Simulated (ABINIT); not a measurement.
Crystal: LuH2.

```
CELL_PARAMETERS angstrom
0.00000 2.51650 2.51650
2.51650 0.00000 2.51650
2.51650 2.51650 0.00000
ATOMIC_POSITIONS crystal
Lu 0.00000 0.00000 0.00000
H 0.75000 0.75000 0.75000
H 0.25000 0.25000 0.25000
```

Program: ABINIT 10.8.3 (patched build). Alike in all runs: no spin polarisation; cell as given; cutoff (eV) 816; smearing fermi-dirac 0.05 eV.

Task: Order these runs on this cell by their pressure, lowest first.
A. level LDA; potentials or basis JTH PAW LDA v2.0; k mesh 4 × 4 × 4; mesh quality coarse
B. level WC; potentials or basis JTH PAW PBE v2.0; k mesh 9 × 9 × 9; mesh quality not flagged
C. level PBE; potentials or basis JTH PAW PBE v2.0; k mesh 12 × 12 × 12; mesh quality not flagged

Result: A (-6.9 GPa), B (-3.7 GPa), C (-0.4 GPa).

Caveats: some runs use coarse meshes; the PAW data sets were made with another functional, which shifts forces and pressure a little (some runs).

Wall times with 3 atoms in the input: LDA single point, 28 s; PBE single point, 3.9 min; WC band structure, 5.1 min. They ran on one thread of Arm Neoverse V2. The times give a sense of scale, and aren't a controlled comparison. The hosts were shared, so the times are rough.
